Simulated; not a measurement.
The system is CsAuBr3.

```xyz
10
Lattice="-3.8796 3.8796 5.6540 3.8796 -3.8796 5.6540 3.8796 3.8796 -5.6540" Properties=species:S:1:pos:R:3 pbc="T T T"
Au    0.0000    0.0000    5.6540
Au    0.0000    0.0000    0.0000
Cs    3.8796    0.0000    2.8270
Cs    0.0000    3.8796    2.8270
Br    0.0000    0.0000    3.2544
Br    0.0000    0.0000    8.0535
Br   -2.1571    2.1571    5.6540
Br    2.1571    2.1571    5.6540
Br    2.1571   -2.1571    5.6540
Br    1.7225    1.7225    0.0000
```

* Program: an electronic-structure code
* Task: relaxation of cell and atoms
* Functional: LDA
* Potentials or basis: built-in PAW
* Cutoff: 420 eV (not typed: the program's choice for these potentials)
* k mesh: 5 × 5 × 5
* Occupations: fermi-dirac, width 0.05 eV
* Spin: no spin polarisation

At the start: volume 34.04 Å³/atom.

Where does the relaxation end?

It ends after 6 steps and the volume is 30.64 Å³/atom (-10.0 %); space group I4/mmm (No. 139, to 0.05 Å).

Step by step:
| step | energy change (eV) | largest force (eV/Å) | volume (Å³) |
| --- | --- | --- | --- |
| 1 | 0.0000 | 0.3948 | 340.40 |
| 2 | -0.2187 | 0.3142 | 317.69 |
| 3 | -0.2422 | 0.1377 | 299.32 |
| 4 | -0.2577 | 0.0494 | 307.43 |
| 5 | -0.2586 | 0.0075 | 306.35 |
| 6 | -0.2539 | 0.0079 | 306.35 |

Final structure:
```
CELL_PARAMETERS angstrom
-3.74197 3.74197 5.46963
3.74197 -3.74197 5.46963
3.74197 3.74197 -5.46963
ATOMIC_POSITIONS crystal
Au 0.50000 0.50000 0.00000
Au 0.00000 0.00000 0.00000
Cs 0.25000 0.75000 0.50000
Cs 0.75000 0.25000 0.50000
Br 0.27747 0.27747 0.00000
Br 0.72253 0.72253 0.00000
Br 0.76559 0.23441 0.00000
Br 0.76559 0.76559 0.53117
Br 0.23441 0.76559 0.00000
Br 0.23441 0.23441 0.46883
```

Caveat: the plane-wave basis is chosen anew once the cell has moved, so the energies of steps on either side of that aren't comparable; the PAW data sets come from PBE, with cores solved anew for the run's functional, which leaves a small shift of forces and pressure.

The LDA cell relaxation behind this (10 atoms in its input) took 88 s of wall time on 4 threads of Intel Xeon at 2.5 GHz (Skylake/Cascade Lake), with a peak memory of 0.97 GiB. The command was `dft run input.yaml --threads 4 --pin off --max-ram 11264MiB --backend cpu --events-out ev --progress --plain --runs-dir out`. The host was shared with other jobs. The program was a development build.
